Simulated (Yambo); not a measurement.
A run of Yambo 5.3.0 is set up as follows.

The input optics1.in:

```
optics
chi
Chimod= "HARTREE"
% BndsRnXd
 1 | 29 |
%
NGsBlkXd= 3 Ry
% LongDrXd
 1 | 0 | 0 |
%
% QpntsRXd
 1 | 1 |
%
% EnRngeXd
 0 | 20 | eV
%
% DmRngeXd
 0.1 | 0.1 | eV
%
ETStpsXd= 200
```

scf.in

```
&CONTROL
  calculation = 'scf'
  prefix = 'pwscf'
  outdir = './tmp'
  pseudo_dir = './pseudo'
/
&SYSTEM
  ibrav = 0
  nat = 2
  ntyp = 2
  ecutwfc = 44
  nbnd = 9
  occupations = 'smearing'
  smearing = 'fd'
  degauss = 0.00367493
  force_symmorphic = .true.
/
&ELECTRONS
  conv_thr = 4d-10
  electron_maxstep = 120
  mixing_beta = 0.5
/
ATOMIC_SPECIES
P     30.9738 P.upf
Al    26.9815 Al.upf
CELL_PARAMETERS angstrom
   0.0000000000    2.7255000000    2.7255000000
   2.7255000000    0.0000000000    2.7255000000
   2.7255000000    2.7255000000    0.0000000000
ATOMIC_POSITIONS crystal
P      0.7500000000    0.7500000000    0.7500000000
Al     0.0000000000    0.0000000000    0.0000000000
K_POINTS automatic
12 12 12 0 0 0
```

File nscf.in:

```
&CONTROL
  calculation = 'nscf'
  prefix = 'pwscf'
  outdir = './tmp'
  pseudo_dir = './pseudo'
/
&SYSTEM
  ibrav = 0
  nat = 2
  ntyp = 2
  ecutwfc = 44
  nbnd = 34
  occupations = 'fixed'
  force_symmorphic = .true.
/
&ELECTRONS
  conv_thr = 1d-08
  diago_full_acc = .true.
  diago_thr_init = 1d-06
/
ATOMIC_SPECIES
P     30.9738 P.upf
Al    26.9815 Al.upf
CELL_PARAMETERS angstrom
   0.0000000000    2.7255000000    2.7255000000
   2.7255000000    0.0000000000    2.7255000000
   2.7255000000    2.7255000000    0.0000000000
ATOMIC_POSITIONS crystal
P      0.7500000000    0.7500000000    0.7500000000
Al     0.0000000000    0.0000000000    0.0000000000
K_POINTS automatic
12 12 12 0 0 0
```

Potentials or basis: PseudoDojo 0.4.1 SR PBE standard.

Command:

```sh
$ OMP_NUM_THREADS=1 pw.x -in scf.in > scf.out
$ OMP_NUM_THREADS=1 pw.x -in nscf.in > nscf.out
$ cd tmp/pwscf.save; p2y; mv SAVE ../..; cd ../..
$ OMP_NUM_THREADS=1 yambo
$ OMP_NUM_THREADS=1 yambo -F optics1.in -J optics1 -C optics1_out
```

Question: Predict the absorption peak.

Answer: 4.52 eV.

Question: Predict the electronic dielectric constant along the field.

Answer: 7.56.

Question: Predict the electronic dielectric constant along the field, independent particles.

Answer: 8.71.

Question: Estimate the band gap on the k mesh, mean-field level.

Answer: 1.57 eV, indirect (least direct gap 3.33 eV).

Dielectric function (along the field direction of the input):
```
energy (eV)  real part  imaginary part
       0.30       7.58            0.12
       0.90       7.78            0.14
       1.61       8.34            0.18
       2.31       9.46            0.28
       3.02      12.01            0.65
       3.62      17.76            5.39
       4.32      14.57           18.09
       5.03      -2.28           15.71
       5.73      -6.65           12.05
       6.33      -3.06            8.15
       7.04      -2.69            5.40
       7.74      -3.41            4.34
       8.44      -2.18            2.25
       9.05      -2.34            2.45
       9.75      -1.97            2.31
      10.45      -1.43            1.52
      11.16      -1.21            0.99
      11.76      -1.18            0.80
      12.46      -0.65            0.65
      13.17      -0.41            0.56
      13.87      -0.51            0.42
      14.47      -0.27            0.28
      15.18      -0.06            0.34
      15.88      -0.04            0.34
      16.58       0.07            0.32
      17.19       0.10            0.27
      17.89       0.17            0.23
      18.59       0.19            0.29
      19.30       0.25            0.16
      20.00       0.34            0.15
```

Caveat: these spectra lack excitons.

**Experimental background.**

A printed reference work, data compilation reports, for a bulk crystal of AlP at 4.2 K: band gap 2.505 eV (indirect).

A measured gap of AlP is 2.505 eV (indirect; 4.2 K; a printed reference work, data compilation); the calculated 1.57 eV misses it by -0.94 eV. The value is that of PBE on a finite k mesh, which can miss the band edges, without temperature or zero-point motion. Semilocal functionals fall short of measured gaps as a rule.

Cost: the Yambo run behind this (2 atoms in its input) took 13 s on one thread of Arm Neoverse V2. The host was shared with other jobs, which can slow a run. The ground-state run before it isn't counted.
